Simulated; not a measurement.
**Random displacements in ZrO2**

The calculation used an electronic-structure code, DFT PBEsol, scalar-relativistic, plane waves, PAW. The runs took a 300 eV cutoff, a Γ-centred 6×6×6 mesh and Gaussian smearing (0.05 eV). The cutoff lies under the one recommended for these potentials. No spin polarisation. Energies are free energies at this smearing, counted from the undisturbed cell; pressure is positive in compression.

Zero of the scan (as given, not relaxed at this level; this fluorite-type form isn't the usual structure):

```
CELL_PARAMETERS angstrom
5.07000 0.00000 0.00000
0.00000 -5.07000 0.00000
0.00000 0.00000 -5.07000
ATOMIC_POSITIONS crystal
Zr 0.00000 0.50000 0.50000
Zr 0.50000 0.00000 0.50000
Zr 0.50000 0.50000 0.00000
Zr 0.00000 0.00000 0.00000
O 0.25000 0.25000 0.25000
O 0.75000 0.75000 0.25000
O 0.75000 0.25000 0.75000
O 0.25000 0.75000 0.75000
O 0.75000 0.75000 0.75000
O 0.25000 0.25000 0.75000
O 0.25000 0.75000 0.25000
O 0.75000 0.25000 0.25000
```

The atoms are displaced (Å, in the unstrained cell):

| atom | ux | uy | uz |
| --- | --- | --- | --- |
| Zr1 | -0.070 | -0.196 | -0.085 |
| Zr2 | 0.083 | -0.097 | -0.140 |
| Zr3 | 0.216 | -0.033 | 0.023 |
| Zr4 | 0.096 | 0.120 | 0.127 |
| O5 | -0.210 | 0.112 | 0.368 |
| O6 | -0.029 | 0.132 | 0.050 |
| O7 | -0.175 | -0.139 | -0.017 |
| O8 | 0.343 | -0.240 | -0.002 |
| O9 | 0.036 | 0.160 | 0.089 |
| O10 | -0.279 | -0.098 | -0.275 |
| O11 | 0.093 | 0.142 | -0.032 |
| O12 | -0.103 | 0.135 | -0.105 |

Strain (Voigt, engineering shear): (0.0389, -0.0156, 0.0101, 0.0356, -0.0205, -0.0068).

Question: What are the energy change, the stress and the forces?

Answer: ΔE = 513.6 meV/atom; stress (xx, yy, zz, yz, xz, xy; compression positive) (0.88, 19.29, 18.93, -1.52, 10.19, -4.10) GPa; gap on the mesh 1.20 eV.
| atom | Fx (eV/Å) | Fy | Fz |
| --- | --- | --- | --- |
| Zr1 | 3.82 | 4.29 | 4.38 |
| Zr2 | -0.77 | -1.65 | 4.09 |
| Zr3 | -4.27 | 0.95 | -4.02 |
| Zr4 | 0.71 | -0.56 | -3.63 |
| O5 | 1.81 | -0.06 | -6.39 |
| O6 | 1.05 | -0.96 | -0.19 |
| O7 | 0.77 | 3.68 | 0.63 |
| O8 | -4.12 | 3.36 | -2.24 |
| O9 | 0.78 | -4.74 | -1.13 |
| O10 | 0.97 | -2.78 | 7.64 |
| O11 | -1.48 | -0.28 | -0.54 |
| O12 | 0.73 | -1.24 | 1.41 |

Cost: 1 run of about 1.2 core-minutes, on Arm Neoverse V1 (shared hosts).